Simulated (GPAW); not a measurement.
Runs of GPAW 26.7.0 on Ni. Symmetry: Fm-3m, No. 225, cubic system. Conventional cell: a = 3.475 Å, b = 3.475 Å, c = 3.475 Å, α = 90.00°, β = 90.00°, γ = 90.00°. Around Ni (site symmetry m-3m) lie 12 Ni at 2.46 Å. 

| task | level | potentials or basis | U | cell | k mesh | smearing | optimizer | fmax | max steps | convergence | band path | gap on the mesh (eV) | pressure (GPa) | moment (μB) | V0 of scaled cells (Å³/atom) | B0 (GPa) |
| --- | --- | --- | --- | --- | --- | --- | --- | --- | --- | --- | --- | --- | --- | --- | --- | --- |
| relaxation of cell and atoms | PBEsol | PAW data sets generated in the run's folder for this functional, pw | - | relaxed | 13 × 13 × 13 | fermi-dirac 0.05 eV | BFGS | 0.02 eV/Å | 60 | density=1e-05 forces=0.0001 | - | none | 0.2 | 0.63 | - | - |
| band structure | PBEsol+U | PAW data sets generated in the run's folder for this functional, pw | Ni d U = 8 eV | as given | 13 × 13 × 13 | fermi-dirac 0.05 eV | - | - | - | - | GXWKGLUWLK,UX | - | 0.4 | 0.92 | - | - |
| band structure | r2SCAN | GPAW PAW data sets (gpaw-data 1.2.1), pw | - | as given | 11 × 11 × 11 | fermi-dirac 0.05 eV | - | - | - | - | GXWKGLUWLK,UX | - | 4.8 | 0.77 | - | - |
| relaxation of cell and atoms | RPBE+D3(BJ) | the program's PAW data sets (release 1.2.1) made for this functional, pw | - | relaxed | 13 × 13 × 13 | fermi-dirac 0.05 eV | LBFGS | 0.05 eV/Å | 40 | density=1e-05 forces=0.0001 | - | none | 0.7 | 0.63 | - | - |
| equation of state | BLYP+D3(BJ) | PAW data sets generated in the run's folder for this functional, pw | - | as given | 11 × 11 × 11 | fermi-dirac 0.05 eV | - | - | - | - | - | - | - | - | 10.58 | 215 |
| band structure | LDA | the program's PAW data sets (release 1.2.1) made for this functional, pw | - | as given | 11 × 11 × 11 | fermi-dirac 0.05 eV | - | - | - | - | GXWKGLUWLK,UX | - | (b) | 0.57 | - | - |
| equation of state | OLYP | PAW data sets generated in the run's folder for this functional, pw | - | as given | 11 × 11 × 11 | fermi-dirac 0.05 eV | - | - | - | - | - | - | - | - | 11.06 | (a) |
| single point | LDA | the program's PAW data sets (release 1.2.1) made for this functional, pw | - | as given | 13 × 13 × 13 | gaussian 0.02 eV | - | - | - | - | - | none | -8.4 | 0.62 | - | - |

Alike in all rows: spin collinear, ferromagnetic start; cutoff (eV) 600.

Problem. Fill in the values left out.

Solution. (a) 193; (b) -8.5.

Caveats: the stock nickel data set gives pressures a few GPa off other programs (some runs); each step starts from the last one's moments, so a moment once lost doesn't come back (some runs); the real-space grid changes only in steps as the cell moves (some runs); the U is typed as a test and isn't derived for this compound (some runs); the PAW data sets were made with another functional, which shifts forces and pressure a little (some runs); pairwise dispersion overbinds metals, which lowers pressure and volume (some runs).

A k mesh can miss the band edges.

A gap of «none» marks a metal or a gap under the smearing width.

Not every run made on this cell is shown here.

Time and hardware: 8 timed runs behind this took 17 to 97 s of wall time each (median 51 s), on one thread of various AMD EPYC, Arm Neoverse and Intel Xeon processors. Of these: LDA single point, 17 s; PBEsol cell relaxation, 21 s; PBEsol+U band structure, 46 s; RPBE+D3(BJ) cell relaxation, 55 s; BLYP+D3(BJ) equation of state, 97 s; OLYP equation of state, 97 s. The times give a sense of scale, and aren't a controlled comparison. The hosts were shared with other jobs.
